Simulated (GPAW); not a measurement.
Crystal: TiNi.

```
CELL_PARAMETERS angstrom
2.98807 0.00000 0.00000
0.00000 2.98807 0.00000
0.00000 0.00000 2.98807
ATOMIC_POSITIONS crystal
Ni 0.00000 0.00000 0.00000
Ti 0.50000 0.50000 0.50000
```

The cell comes from a database or a generator and needn't be the stable form of this composition.

| Item | Value |
| --- | --- |
| Program | GPAW 26.7.0 |
| Task | relaxation of cell and atoms |
| Functional | PBEsol |
| Dispersion | D3(BJ)+ATM |
| Potentials or basis | PAW data sets generated in the run's folder for this functional |
| Cutoff | 600 eV |
| Basis | pw |
| k mesh | 9 × 9 × 9 |
| Occupations | fermi-dirac, width 0.05 eV |
| Spin | collinear spin, ferromagnetic start |
| Starting moments | [1.0, 1.0] μB |

At the start: pressure -7.6 GPa; volume 13.34 Å³/atom.

Question: Where does the relaxation end?

Answer: Over 4 steps the energy falls by 12.2 meV/atom and the volume is 12.77 Å³/atom (-4.3 %); space group Pm-3m (No. 221, to 0.05 Å); moment 0.00 μB per cell.

The path:
```tsv
step	energy change (eV)	largest force (eV/Å)	pressure (GPa)	volume (Å³)
1	0.0000	0.0000	-7.61	26.68
2	-0.0135	0.0000	-5.40	26.32
3	-0.0242	0.0000	0.31	25.50
4	-0.0244	0.0000	-0.01	25.54
```

Final structure:
```
CELL_PARAMETERS angstrom
2.94505 0.00000 0.00000
0.00000 2.94505 0.00000
0.00000 0.00000 2.94505
ATOMIC_POSITIONS crystal
Ni 0.00000 0.00000 0.00000
Ti 0.50000 0.50000 0.50000
```

Caveat: each step starts from the last one's moments, so a moment once lost doesn't come back; the stock nickel data set gives pressures a few GPa off other programs; the real-space grid changes only in steps as the cell moves; pairwise dispersion overbinds metals, which lowers pressure and volume.

The GPAW run behind this (2 atoms in its input) took 2.5 min on one thread of Arm Neoverse V2. The host was shared, so the time is rough.
